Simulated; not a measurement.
LaBi under changes of volume

One of the cells (35.368 Å³/atom); the others are scaled copies at fixed shape and fractional positions:

```
Bi La
1.0
     0.00000    3.28250    3.28250
     3.28250    0.00000    3.28250
     3.28250    3.28250    0.00000
Bi La
1 1
Direct
  0.50000 0.50000 0.50000
  0.00000 0.00000 0.00000
```

| Quantity | Value |
| --- | --- |
| Program | unnamed code |
| Functional | LDA |
| Potentials or basis | built-in PAW |
| Cutoff | 420 eV (not typed: the program's choice for these potentials) |
| k mesh | 7 × 7 × 7 |
| Occupations | fermi-dirac, width 0.05 eV |
| Spin | no spin polarisation |

```csv
volume (Å³/atom),energy over the lowest point (meV/atom),pressure (GPa)
33.246,6.64,2.0
33.954,0.55,0.7
34.661,0.00,-0.5
35.368,4.41,-1.5
36.076,?,?
36.783,26.04,-3.3
37.490,42.36,-4.1
```

Question: What does the run at 36.076 Å³/atom give?

Answer: Energy over the lowest point 13.24 meV/atom; pressure -2.5 GPa.

Worked out: A Birch-Murnaghan fit of order 3 (a polynomial in V^(-2/3)) to the other rows has its minimum at 34.38 Å³/atom with B0 = V·E''(V) = 57 GPa and B' = 4.5. It gives 13.25 meV/atom at 36.076 Å³/atom, against the run's 13.24, and -dE/dV = -2.5 GPa, against -2.5.

Energies are extrapolated to zero smearing.

Caveats: the PAW data sets come from PBE, with cores solved anew for the run's functional, which leaves a small shift of forces and pressure.

Cost: 7 timed runs behind this (LDA single point; inputs of 2 atoms) took 0.9 to 1.3 s of wall time each (median 0.98 s), on 2 threads of Arm Neoverse V2. Launch command: `dft run input.yaml --threads 2 --pin off --max-ram 5632MiB --backend cpu --events-out ev --progress --plain --runs-dir out`. The hosts were shared, so the times are rough. The program was a development build.
